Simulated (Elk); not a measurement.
An Elk run on DyGa2 with settings drawn from a wide range, so not all are converged; totals and levels move with the basis, and no second program has checked them. Method: DFT, Wu-Cohen GGA, all-electron APW+lo, Dirac cores, scalar-relativistic bands in Elk 11.2.3 with local patches. Elk's input is in atomic units.

Command: `OMP_NUM_THREADS=1 elk` The run took 0.02 s on 1 thread of Intel(R) Xeon(R) Platinum 8488C (Sapphire Rapids), with other jobs on the host, peak memory 0.03 GiB.

```
tasks
  0
  110
  115
  15

xctype
  26

rgkmax
  6.5

gmaxvr
  14

lmaxapw
  10

lmaxo
  6

lmaxi
  3

nrmtscf
  2.5

nempty
  8

epspot
  1e-06

epsengy
  0.0001

maxscl
  60

swidth
  0.002

stype
  3

lradstp
  4

mixtype
  1

hmaxvr
  4

reducebf
  0.5

spinpol
  .true.

tforce
  .true.

lorbcnd
  .true.

autolinengy
  .true.

sppath
  './'

avec
  8.03937934020 0.00000000000 0.00000000000
  -4.01968967010 6.96230673929 0.00000000000
  0.00000000000 0.00000000000 7.78473836562

atoms
  2
  'Dy.in'
  1
  0.000000000000 0.000000000000 0.000000000000   0.000 0.000 -0.200
  'Ga.in'
  2
  0.333333333300 0.666666666700 0.500000000000   0.000 0.000 0.000
  0.666666666700 0.333333333300 0.500000000000   0.000 0.000 0.000

ngridk
  5 5 4
```

Muffin-tin radii in the species files: Dy 2.45, Ga 2.10 bohr.

The cell comes from COD entry 1524506, which wasn't checked; take it as a given geometry. The listed cell was then made from it by scaling, straining or moving an atom.

What does the run give?

It refused before any iteration.
```
Error(init0): requested spin-polarised run with spin-unpolarised
 exchange-correlation functional
```
